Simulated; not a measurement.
CuO: equation of state with RPBE

Crystal: CuO.

```xyz
4
Lattice="2.3056 -1.7296 0.0728 2.3158 1.7435 0.0481 -0.7081 -0.0390 5.1291" Properties=species:S:1:pos:R:3 pbc="T T T"
Cu    1.1008    0.8093    0.3341
Cu    1.1067   -0.5643    2.4735
O     1.8111   -0.4788    1.4095
O     1.8512    0.1962    3.6580
```

```
Program             : unnamed code
Task                : equation of state
Functional          : RPBE
Potentials or basis : built-in PAW
Cutoff              : 420 eV
Density cutoff      : 1680 eV
k mesh              : 10 × 10 × 5
Occupations         : fermi-dirac, width 0.05 eV
Spin                : no spin polarisation
```

```yaml
Equilibrium_volume: outside the volumes run
```

Energy against volume, from the lowest point:
| volume (Å³/atom) | energy (meV/atom) |
| --- | --- |
| 9.708 | 805.77 |
| 9.914 | 642.42 |
| 10.121 | 491.97 |
| 10.327 | 353.40 |
| 10.534 | 225.77 |
| 10.740 | 108.24 |
| 10.947 | 0.00 |

All runs of the series together: 110 s on 2 threads of Arm Neoverse V2 (shared host).

Caveat: the potentials were made for another functional, which shifts forces and pressure; the run has no spin polarisation.
